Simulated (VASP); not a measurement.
# TiH (Fm-3m) in VASP: notebook, part 2 of 3

VASP 6.6.1. The steps go on from the part before.

**3. Relaxation of cell and atoms, PBEsol**

This run uses another cell than the first one, of 9.13 Å³/atom, 1.026 times its volume.

File INCAR:

```
SYSTEM = TiH
  ALGO = Normal
  EDIFF = 1E-6
  EDIFFG = -0.005
  ENCUT = 600
  GGA = PS
  IBRION = 2
  ISIF = 3
  ISMEAR = 0
  LASPH = .TRUE.
  LCHARG = .FALSE.
  LREAL = .FALSE.
  LWAVE = .FALSE.
  NELM = 100
  NSW = 100
  PREC = Accurate
  SIGMA = 0.1
```

File KPOINTS:

```
k-points
0
G
  18 18 18
  0 0 0
```

File POSCAR:

```
TiH
1.0
    0.0000000000      2.0896972200      2.0896972200
    2.0896972200      0.0000000000      2.0896972200
    2.0896972200      2.0896972200      0.0000000000
Ti H
1 1
Direct
    0.0000000000      0.0000000000      0.0000000000
    0.5000000000      0.5000000000      0.5000000000
```

Potentials or basis: VASP PAW PBE potentials, release 64 (Ti_sv, H).

On the command line:

```sh
$ cat potpaw_PBE.64/Ti_sv/POTCAR potpaw_PBE.64/H/POTCAR > POTCAR
$ mpirun -np 1 vasp_std > vasp.out
```

OUTCAR:

```text
SYSTEM = TiH
   EDIFF = 1E-6
   EDIFFG = -0.005
   ENCUT = 600
   GGA = PS
   IBRION = 2
   ISIF = 3
   ISMEAR = 0
   LASPH = .TRUE.
   LREAL = .FALSE.
   NELM = 100
   NSW = 100
   PREC = Accurate

 ion  position               nearest neighbor table
   1  0.000  0.000  0.000-
   2  0.500  0.500  0.500-

  LATTYP: Found a face centered cubic cell.
 ALAT       =     4.1793944400

  Lattice vectors:

 A1 = (   0.0000000000,   2.0896972200,   2.0896972200)
 A2 = (   2.0896972200,   0.0000000000,   2.0896972200)
 A3 = (   2.0896972200,   2.0896972200,   0.0000000000)

Analysis of symmetry for initial positions (statically):
=====================================================================
 Subroutine PRICEL returns:
 Original cell was already a primitive cell.

 Routine SETGRP: Setting up the symmetry group for a
 face centered cubic supercell.

 Subroutine GETGRP returns: Found 48 space group operations
 (whereof 48 operations were pure point group operations)
 out of a pool of 48 trial point group operations.

The static configuration has the point symmetry O_h .

Analysis of symmetry for dynamics (positions and initial velocities):
=====================================================================
 Subroutine PRICEL returns:
 Original cell was already a primitive cell.

 Routine SETGRP: Setting up the symmetry group for a
 face centered cubic supercell.

 Subroutine GETGRP returns: Found 48 space group operations
 (whereof 48 operations were pure point group operations)
 out of a pool of 48 trial point group operations.

The dynamic configuration has the point symmetry O_h .

 Subroutine INISYM returns: Found 48 space group operations
 (whereof 48 operations are pure point group operations),
 and found     1 'primitive' translations

----------------------------------------------------------------------------------------

                                     Primitive cell

  volume of cell :      18.2507

  direct lattice vectors                    reciprocal lattice vectors
     0.000000000  2.089697220  2.089697220    -0.239269113  0.239269113  0.239269113
     2.089697220  0.000000000  2.089697220     0.239269113 -0.239269113  0.239269113
     2.089697220  2.089697220  0.000000000     0.239269113  0.239269113 -0.239269113

  length of vectors
     2.955278150  2.955278150  2.955278150     0.414426260  0.414426260  0.414426260

  position of ions in fractional coordinates (direct lattice)
     0.000000000  0.000000000  0.000000000
     0.500000000  0.500000000  0.500000000

  ion indices of the primitive-cell ions
   primitive index   ion index
                 1           1
                 2           2

----------------------------------------------------------------------------------------

 KPOINTS: k-points

Automatic generation of k-mesh.
 Grid dimensions read from file:
 generate k-points for:   18   18   18

 Generating k-lattice:

  Cartesian coordinates                     Fractional coordinates (reciprocal lattice)
    -0.013292728  0.013292728  0.013292728     0.055555556  0.000000000  0.000000000
[... 49 lines left out ...]
 SYSTEM =  TiH
   PREC   = accura    normal or accurate (medium, high low for compatibility)
   ISTART =      0    job   : 0-new  1-cont  2-samecut
   ICHARG =      2    charge: 1-file 2-atom 10-const
   ISPIN  =      1    spin polarized calculation?
   LNONCOLLINEAR =      F non collinear calculations
   LSORBIT =      F    spin-orbit coupling
   LASPH  =      T    aspherical Exc in radial PAW
   ENCUT  =  600.0 eV  44.10 Ry    6.64 a.u.   5.90  5.90  5.90*2*pi/ulx,y,z
   NELM   =    100;   NELMIN=  2; NELMDL= -5     # of ELM steps
   EDIFF  = 0.1E-05   stopping-criterion for ELM
   LREAL  =      F    real-space projection
   EDIFFG = -.5E-02   stopping-criterion for IOM
   NSW    =    100    number of steps for IOM
   IBRION =      2    ionic relax: 0-MD 1-quasi-New 2-CG
   NFREE  =      1    steps in history (QN), initial steepest desc. (CG)
   ISIF   =      3    stress and relaxation
   ISYM   =      2    0-nonsym 1-usesym 2-fastsym
   POTIM  = 0.5000    time-step for ionic-motion
   TEBEG  =    0.0;   TEEND  =   0.0 temperature during run
   PSTRESS=    0.0 pullay stress
   NELECT =      13.0000    total number of electrons
   NUPDOWN=      -1.0000    fix difference up-down
   EMIN   =  10.00;   EMAX   =-10.00  energy-range for DOS
   EFERMI =   0.00;   METHOD = LEGACY
   ISMEAR =     0;   SIGMA  =   0.10  broadening in eV -4-tet -1-fermi 0-gaus
   EFERMI_NEDOS =   21; number of points for ismear=-14 and -15
   IALGO  =     38    algorithm
   IMIX   =      4    mixing-type and parameters
     AMIX     =   0.40;   BMIX     =  1.00
     AMIX_MAG =   1.60;   BMIX_MAG =  1.00
  volume/ion in A,a.u.               =       9.13        61.58
  Fermi-wavevector in a.u.,A,eV,Ry     =   1.462051  2.762876 29.083729  2.137594
  Thomas-Fermi vector in A             =   2.578310
   LORBIT       =      0    0 simple, 1 ext, 2 COOP (PROOUT), +10 PAW based schemes
   GGA     = PS    functional components
   LHFCALC =     F    Hartree Fock is set to
   AEXX    =    0.0000 exact exchange contribution
   IVDW    =     0    specifies the selected vdW correction
   LEPSILON=     F    determine dielectric tensor
   LRPA    =     F    only Hartree local field effects (RPA)
 conjugate gradient relaxation of ions
 non-spin polarized calculation
 Gauss-broadening in eV      SIGMA  =   0.10
  energy-cutoff  :      600.00
  volume of cell :       18.25
 maximum number of plane-waves:       622
   NGX = 11   NGY = 11   NGZ = 11

--------------------------------------- Ionic step        1  -------------------------------------------

 number of electron      12.9999996 magnetization

 Free energy of the ion-electron system (eV)
  ---------------------------------------------------
  ext. energy  EPLUGINS =         0.00000000
  ---------------------------------------------------
  free energy    TOTEN  =       -12.42451296 eV

  energy without entropy =      -12.41470686  energy(sigma->0) =      -12.41960991

------------------------ aborting loop because EDIFF is reached ----------------------------------------

  FORCE on cell =-STRESS in cart. coord.  units (eV):
  Direction    XX          YY          ZZ          XY          YZ          ZX
  --------------------------------------------------------------------------------------
  -------------------------------------------------------------------------------------
  Total       -0.5351421     -0.5351421     -0.5351421     -0.0000000      0.0000000      0.0000000
  in kB      -46.9785468    -46.9785468    -46.9785468     -0.0000000      0.0000000      0.0000000
  external PRESSURE =     -46.9785468 kB  Pullay stress =       0.0000000 kB
[... 95 lines left out ...]
--------------------------------------- Ionic step        4  -------------------------------------------

 number of electron      12.9999998 magnetization

 Free energy of the ion-electron system (eV)
  ---------------------------------------------------
  ext. energy  EPLUGINS =         0.00000000
  ---------------------------------------------------
  free energy    TOTEN  =       -12.43009491 eV

  energy without entropy =      -12.42036658  energy(sigma->0) =      -12.42523074

 E-fermi :   8.9518     XC(G=0): -12.1831

 val. band max:        8.9435674283   @ k =  -0.4444   0.3889   0.1111
 cond. band min:       8.9541891108   @ k =  -0.3333   0.1667   0.0556
 fundamental gap:      0.0106216825
 Fermi energy:         8.9518018910

 k-point     1 :       0.0000    0.0000    0.0000
  band No.  band energies     occupation
      1     -47.4917      2.00000
      2     -23.4988      2.00000
      3     -23.4988      2.00000
      4     -23.4988      2.00000
      5      -0.6500      2.00000
      6       9.6426      0.00000
      7       9.6426      0.00000
      8       9.6426      0.00000
      9      11.1800      0.00000
     10      11.1800      0.00000
[... 287 lines left out ...]
 k-point    24 :      -0.2222    0.0556    0.0000
  band No.  band energies     occupation
      1     -47.4324      2.00000
      2     -23.8341      2.00000
      3     -23.5601      2.00000
      4     -23.5307      2.00000
      5       0.9543      2.00000
      6       8.4293      2.00000
      7       9.6748      0.00000
      8       9.8483      0.00000
      9      10.9510      0.00000
     10      11.4777      0.00000

 [... further k-points ...]

------------------------ aborting loop because EDIFF is reached ----------------------------------------

  FORCE on cell =-STRESS in cart. coord.  units (eV):
  Direction    XX          YY          ZZ          XY          YZ          ZX
  --------------------------------------------------------------------------------------
  -------------------------------------------------------------------------------------
  Total       -0.0032433     -0.0032433     -0.0032433      0.0000000      0.0000000      0.0000000
  in kB       -0.2922487     -0.2922487     -0.2922487      0.0000000      0.0000000      0.0000000
  external PRESSURE =      -0.2922487 kB  Pullay stress =       0.0000000 kB
[... 17 lines left out ...]
  FREE ENERGIE OF THE ION-ELECTRON SYSTEM (eV)
  ---------------------------------------------------
  free  energy   TOTEN  =       -12.4300949089 eV

  energy  without entropy=      -12.4203665762  energy(sigma->0) =      -12.42523074

 reached required accuracy - stopping structural energy minimisation
```

OSZICAR:

```text
N       E                     dE             d eps       ncg     rms          rms(c)
DAV:   1     0.851175482001E+02    0.85118E+02   -0.76952E+03  3902   0.165E+03
DAV:   2    -0.918754945664E+01   -0.94305E+02   -0.92567E+02  3960   0.351E+02
DAV:   3    -0.138964816090E+02   -0.47089E+01   -0.46194E+01  5580   0.821E+01
[... 34 lines left out ...]
DAV:   3    -0.124300599478E+02    0.17915E-04   -0.28097E-04  5482   0.150E-01    0.172E-02
DAV:   4    -0.124300781440E+02   -0.18196E-04   -0.53192E-05  5146   0.486E-02    0.970E-03
DAV:   5    -0.124300907551E+02   -0.12611E-04   -0.17297E-05  4776   0.303E-02    0.869E-03
DAV:   6    -0.124300945041E+02   -0.37489E-05   -0.64962E-06  4646   0.199E-02    0.294E-03
DAV:   7    -0.124300949089E+02   -0.40480E-06   -0.31585E-07  1986   0.578E-03
   4 F= -.12430095E+02 E0= -.12425231E+02  d E =-.558195E-02
```

Wall time 69 s (1 thread of AMD EPYC 9R14 (Zen 4), shared host); peak memory 0.16 GiB.

Results:

- Free energy: -12.4301 eV
- Relaxed volume: 8.89 Å³/atom
- Relaxed cell: a = 2.930 Å, b = 2.930 Å, c = 2.930 Å, α = 60.00°, β = 60.00°, γ = 60.00°
- Space group after relaxing (to 0.05 Å): Fm-3m (No. 225)
- Energy gained by relaxing: 2.8 meV/atom
- Ionic steps: 4
- Pressure after relaxing: 0.0 GPa
- Band gap on the k mesh: none (metal or under the smearing width)

Step by step:
```csv
step,energy change (eV),largest force (eV/Å),pressure (GPa),volume (Å³)
1,0.0000,0.0000,-4.70,18.25
2,-0.0042,0.0000,1.96,17.55
3,-0.0055,0.0000,-0.32,17.82
4,-0.0056,0.0000,-0.03,17.78
```

Final structure:
```xyz
2
Lattice="0.0000 2.0716 2.0716 2.0716 0.0000 2.0716 2.0716 2.0716 0.0000" Properties=species:S:1:pos:R:3 pbc="T T T"
Ti    0.0000    0.0000    0.0000
H     2.0716    2.0716    2.0716
```

Caveat: the PAW data sets were made with another functional, which shifts forces and pressure a little.

**4. Single point, PBEsol (equal strain along all axes, cell held, atoms relaxed: -3.0 %)**

File INCAR:

```
  PREC = Accurate
  ENCUT = 520
  EDIFF = 1E-7
  ISMEAR = 0
  SIGMA = 0.1
  LREAL = False
  LASPH = True
  NELM = 100
  ALGO = Fast
  ISIF = 2
  LWAVE = False
  LCHARG = False
  GGA = PS
  NBANDS = 21
```

File KPOINTS:

```
Automatic mesh
0
Gamma
  14 14 10
```

File POSCAR:

```
TiH
1.0
    2.0096899391      2.0096899391      0.0000000000
   -2.0096899391      2.0096899391      0.0000000000
    0.0000000000      0.0000000000      4.0193798783
Ti H
2 2
Direct
    0.0000000000      0.0000000000      0.0000000000
    0.5000000000      0.5000000000      0.5000000000
    0.5000000000      0.5000000000      0.0000000000
    0.0000000000      0.0000000000      0.5000000000
```

On the command line:

```sh
$ cat potpaw_PBE.64/Ti_sv/POTCAR potpaw_PBE.64/H/POTCAR > POTCAR
$ mpirun -np 1 vasp_std > vasp.out
```

Wall time 4.1 min (1 thread of AMD EPYC 9R14 (Zen 4), shared host); peak memory 0.21 GiB.

Results (log left out):

```
Free energy            : -24.7131 eV
Pressure               : 16.0 GPa
Band gap on the k mesh : none (metal or under the smearing width)
```

Levels at points of the mesh, in eV from the Fermi level:
| k point | band 10 | band 11 | band 12 | band 13 | band 14 | band 15 | band 16 | band 17 |
| --- | --- | --- | --- | --- | --- | --- | --- | --- |
| (0.00, 0.00, 0.00) | -7.47 | -2.22 | 0.72 | 0.72 | 0.72 | 2.08 | 2.46 | 2.46 |
| (0.50, 0.00, 0.00) | -6.42 | -1.37 | -1.37 | -0.78 | -0.78 | 1.20 | 1.20 | 2.48 |
| (0.50, 0.50, 0.00) | -7.47 | -2.22 | -2.22 | 2.08 | 2.08 | 3.70 | 3.70 | 4.21 |
| (0.00, 0.00, 0.50) | -8.06 | -0.95 | -0.95 | 0.45 | 0.45 | 1.97 | 1.97 | 1.97 |
| (0.50, 0.00, 0.50) | -5.11 | -3.45 | -3.45 | 0.24 | 0.24 | 0.24 | 0.24 | 3.79 |
| (0.50, 0.50, 0.50) | -6.55 | -0.85 | -0.85 | -0.85 | -0.85 | 1.66 | 1.66 | 4.21 |

Caveat: so large a pressure means that the cell lies far from this level's equilibrium, or that cutoff or potentials fall short; the potentials were made for another functional, which shifts forces and pressure; the run breaks the cell's symmetry a little.

(Continued in part 3 of 3.)
